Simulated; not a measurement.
# MnCdSe2 (P3m1)

Theory: DFT r2SCAN, scalar-relativistic, plane waves, PAW.

Settings: cutoff 500 eV, Γ-centred mesh 9×9×4 on the computed 4-atom cell, Gaussian smearing of 0.02 eV; collinear spin from starting moments 4.81 0 0 0 μB.

The structure is relaxed at this level of theory with its symmetry kept. Whether it is the stable form of this composition wasn't checked.

```cif
data_structure
_symmetry_space_group_name_H-M 'P3m1'
_symmetry_Int_Tables_number 156
_cell_length_a 4.2647
_cell_length_b 4.2647
_cell_length_c 6.9175
_cell_angle_alpha 90.000
_cell_angle_beta 90.000
_cell_angle_gamma 120.000
_cell_volume 108.96
loop_
_atom_site_label
_atom_site_type_symbol
_atom_site_symmetry_multiplicity
_atom_site_Wyckoff_symbol
_atom_site_fract_x
_atom_site_fract_y
_atom_site_fract_z
_atom_site_occupancy
Mn1 Mn 1 c 0.66667 0.33333 0.99640 1
Cd1 Cd 1 a 0.00000 0.00000 0.50279 1
Se1 Se 1 a 0.00000 0.00000 0.88671 1
Se2 Se 1 c 0.66667 0.33333 0.36410 1
```

| Quantity | Value |
| --- | --- |
| Space group | P3m1 (No. 156) |
| Volume per atom | 183.8 bohr³ |
| Formation energy from the elements' standard states (uncorrected) | -0.853 eV/atom |
| Generalised Kohn–Sham band gap | 0.82 eV, direct at Γ |
| Löwdin character of the top 1 eV of the valence band | Se 4p 71 %, Mn 3d 23 % |
| Löwdin character of the lowest 1 eV of the conduction band | Mn 3d 71 %, Cd 5s 8 %, unprojected 13 % |
| Electron masses at the edge by Cartesian direction of the standard setting (m_e; degenerate bands sorted by energy; no spin-orbit coupling) | x: 0.10; y: 0.10; z: 0.095 |
| Hole masses at the edge by Cartesian direction of the standard setting (m_e; degenerate bands sorted by energy; no spin-orbit coupling) | x: 1.1, 0.11; y: 1.1, 0.11; z: 1.8, 1.8 |
| Bader charges (e) | Mn (1 in the cell) 1.16, Cd (1 in the cell) 0.82, Se (1 in the cell) -1.08, Se (1 in the cell) -0.90 |
| Total moment | 5.00 μB per cell |
| Site moments (μB; atoms counted from 1 over the whole cell) | Mn (atom 1) 4.37, Se (atom 3) 0.05 |

The state reached may not be the lowest one.

Only this magnetic start was tried.

Cost: 6 of the runs behind this (inputs of 2 to 29 atoms) took 20 s to 6.2 min of wall time each (median 2.1 min), on 1 to 8 threads (processor not recorded). The program was a development build.
